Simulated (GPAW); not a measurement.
Al2O3:

```
CELL_PARAMETERS angstrom
2.39880 1.38495 4.46271
-2.39880 1.38495 4.46271
0.00000 -2.76990 4.46271
ATOMIC_POSITIONS crystal
Al 0.69320 0.69320 0.69320
Al 0.30680 0.30680 0.30680
Al 0.50000 0.50000 0.50000
Al 0.00000 0.00000 0.00000
O 0.10797 0.39604 0.72036
O 0.27964 0.89203 0.60396
O 0.60396 0.27964 0.89203
O 0.39604 0.72036 0.10797
O 0.72036 0.10797 0.39604
O 0.89203 0.60396 0.27964
```

Measurements of this composition are mostly on another form, of space group No. 167.

Base run:

```yaml
Program: GPAW 26.7.0
Functional: PBE
Potentials_or_basis: GPAW PAW data sets (gpaw-data 1.2.1)
Cutoff: 800 eV
Basis: pw
k_mesh: 5 × 5 × 5
Occupations: fermi-dirac, width 0.05 eV
Spin: no spin polarisation
```

Its results: band gap on the k mesh 6.09 eV, indirect (least direct gap 6.10 eV); pressure 10.4 GPa; largest force 0.336 eV/Å.

Question: After a change of settings the same cell gave: band gap on the k mesh 5.97 eV, indirect (least direct gap 5.99 eV); pressure 5.3 GPa; largest force 0.248 eV/Å. Which change was it?
A. k mesh from 5 × 5 × 5 to 7 × 7 × 7
B. functional from PBE to r2SCAN
C. functional from PBE to PBEsol; potentials or basis from GPAW PAW data sets (gpaw-data 1.2.1) to PAW data sets generated in the run's folder for this functional
D. functional from PBE to LDA; potentials or basis from GPAW PAW data sets (gpaw-data 1.2.1) to the program's PAW data sets (release 1.2.1) made for this functional

Answer: C.

Wall-clock times with 10 atoms in the input: PBE single point, 7.2 min; PBE band structure, 12 min; LDA band structure, 12 min; PBEsol band structure, 12 min; r2SCAN band structure, 37 min. They ran on one thread of Intel Xeon at 2.7 GHz. The times give a sense of scale, and aren't a controlled comparison. The hosts were shared, so the times are rough.
